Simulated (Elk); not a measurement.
A series in volume per atom on MgB2

Results calculated with Elk 11.2.3 patched, not measured. All-electron APW+lo DFT of a crystal at fixed atoms; charges and moments inside the muffin-tin spheres and between them, moments signed along the start.

Cell of the first row (space group P6/mmm, No. 191):
```
cell vectors (Å)
   3.0220     0.0000     0.0000
  -1.5110     2.6171     0.0000
   0.0000     0.0000     3.4511
atoms (fractions of the cell vectors)
Mg  0.00000  0.00000  0.00000
B   0.33333  0.66667  0.50000
B   0.66667  0.33333  0.50000
```

Settings of every row: method all-electron APW+lo; functional PBE; relativity scalar; k mesh 12x12x9; filling fermi-dirac; smearing width 0.0816 eV; radius times cutoff 8; density cutoff 16 1/bohr; wave l max 10; potential l max 7; inner l max 3; radial mesh scale 2; empty states per atom 8; radial step 4; loop limit 120; point nuclei yes; added local orbitals Mg d.

Atom:
```csv
element,start moment (sign of the seed field),sphere radius (Å)
Mg,0,0.9896
B,0,0.8096
B,0,0.8096
```

```csv
row,volume per atom (Å³),interstitial charge (electrons)
1,9.098,4.8751
2,9.292,4.9187
3,9.485,4.9601
4,9.582,4.9801
5,9.679,4.9996
6,9.776,5.0187
7,9.873,?
8,10.066,5.0732
9,10.26,5.1075
```

Question: what interstitial charge should row 7 give?

Worked fit of interstitial charge. Take t = volume per atom − 9.7, in Å³. The shown rows have t = -0.602, -0.408, -0.215, -0.118, -0.021, 0.076, 0.366, 0.56. Least squares give interstitial charge = 5.00385 + 0.1988 × t − 0.02476 × t² electrons; a straight line predicts inner rows, each left out in turn, worse (root mean square 0.0027 against 0.00012 electrons). The rows lie off it by -0.0001, 0.0001, 0.0001, 0.0001, -0.0001, -0.0001, -0.0001, 0.0001. The withheld row has t = 0.173, so the fit gives 5.00385 + 0.1988 × (0.173) − 0.02476 × (0.173)² = 5.0375 electrons.

The calculation gave 5.0373 electrons. The fit lies 0.0002 electrons (0.086 % of the column's range) above it; its largest miss of a shown row is 0.0001 electrons.

Timing: 9 timed runs behind this (inputs of 3 atoms) needed 67 s to 2.1 min of wall time each (median 1.7 min), on one thread of various AMD EPYC, Arm Neoverse and Intel Xeon processors. Launch command: `OMP_NUM_THREADS=1 elk`. The hosts were shared with other jobs.
